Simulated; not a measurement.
## HgTe: random displacements

The calculation used DFT LDA, scalar-relativistic, plane waves, PAW. The runs took a 420 eV cutoff, a Γ-centred 12×12×4 mesh and Gaussian smearing (0.05 eV). Spin–orbit coupling is left out, which can shift energies with elements as heavy as these. No spin polarisation. Energies are free energies at this smearing, counted from the undisturbed cell; pressure is positive in compression.

The starting cell (as given, not relaxed at this level; this form isn't the usual structure):

```yaml
crystal:
  lattice:
    - [4.65544, 0.00000, 0.00000]
    - [-2.32772, 4.03173, 0.00000]
    - [0.00000, 0.00000, 10.42319]
  atoms:
    - { symbol: Hg, position: [0.31614, 0.31614, 0.00000] }
    - { symbol: Hg, position: [0.00000, 0.68386, 0.66667] }
    - { symbol: Hg, position: [0.68386, 0.00000, 0.33333] }
    - { symbol: Te, position: [0.48557, 0.48557, 0.50000] }
    - { symbol: Te, position: [0.00000, 0.51443, 0.16667] }
    - { symbol: Te, position: [0.51443, 0.00000, 0.83333] }
```

The atoms are displaced (Å, in the unstrained cell):

```csv
atom,ux,uy,uz
Hg1,0.229,0.363,-0.015
Hg2,-0.364,-0.181,0.415
Hg3,0.156,-0.419,-0.046
Te4,0.035,-0.269,-0.133
Te5,-0.155,0.684,-0.215
Te6,0.099,-0.178,-0.006
```

The cell is not strained.

**Question.** What are the energy change, the stress and the forces?

**Answer.** ΔE = 206.8 meV/atom; stress (xx, yy, zz, yz, xz, xy; compression positive) (-5.14, -3.14, -2.19, -2.59, -1.03, 0.26) GPa.
```csv
atom,Fx (eV/Å),Fy,Fz
Hg1,0.06,-0.21,0.47
Hg2,-0.03,-0.08,-0.61
Hg3,-0.27,1.48,-1.05
Te4,0.50,-1.15,1.43
Te5,0.01,-0.22,0.24
Te6,-0.27,0.18,-0.48
```

Cost: 1 run of about 9.3 core-minutes, on AMD EPYC (Zen 3) (shared hosts).